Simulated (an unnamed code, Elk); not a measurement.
**Along the shortest TlSe bond**

```
Tl Se
1.0
     3.75265    0.00000    0.00000
     0.00000    3.75265    0.00000
     0.00000    0.00000    3.75265
Tl Se
1 1
Direct
  0.50000 0.50000 0.50000
  0.00000 0.00000 0.00000
```

Atom numbers follow the list: Tl1, Se2.

Conventional cell: a = 3.753 Å, b = 3.753 Å, c = 3.753 Å, α = 90.00°, β = 90.00°, γ = 90.00°. Tl (atom 1) has 8 Se at 3.25 Å as nearest neighbours. Se (atom 2) is surrounded by 8 Tl at 3.25 Å.

The cell is the one relaxed in the Materials Project (mp-10647), not relaxed further here; entries there can be hypothetical.

No spin–orbit coupling, which matters for the heavy atoms here.

Level of theory: Elk 11.2.3 with local patches, DFT, PBE, all-electron APW+lo, Dirac cores, scalar-relativistic bands.

The runs use a Γ-centred 9×9×9 k mesh, Fermi–Dirac smearing of 0.0544 eV, R·Kmax = 8 on the mean sphere radius, lmax = 10, no spin polarisation; the unnamed code's LAPW agrees with Elk's plain run of this crystal in finding no gap (where the two part, Elk's levels and gaps are left out).

The line runs from the nucleus of Se2 to its nearest neighbour, Tl1 or a periodic image of it, 3.250 Å away.

Sphere radii: Tl 2.80, Se 2.40 bohr.

The ELF can kink where the line crosses a sphere's surface.

**Question.** Where is the density lowest on the line, and how low?

**Answer.** 0.15 e/Å³, about 1.65 Å from Se2, where the ELF is 0.18.

The profile (rows next to the minimum left out):

| x (Å) | density (e/Å³) | ELF |
| --- | --- | --- |
| 0.110 | 456 | 0.57 |
| 0.275 | 63.6 | 0.77 |
| 0.441 | 10.5 | 0.51 |
| 0.606 | 2.29 | 0.19 |
| 0.771 | 1.06 | 0.37 |
| 0.936 | 0.642 | 0.67 |
| 1.102 | 0.402 | 0.73 |
| 2.093 | 0.377 | 0.29 |
| 2.258 | 0.777 | 0.36 |
| 2.424 | 1.86 | 0.46 |
| 2.589 | 5.06 | 0.62 |
| 2.754 | 13.9 | 0.61 |
| 2.919 | 50.3 | 0.34 |
| 3.085 | 492 | 0.54 |

Wall-clock times with 2 atoms in the input: unnamed code, 21 s, on one thread (processor not recorded). The unnamed code was a development build.
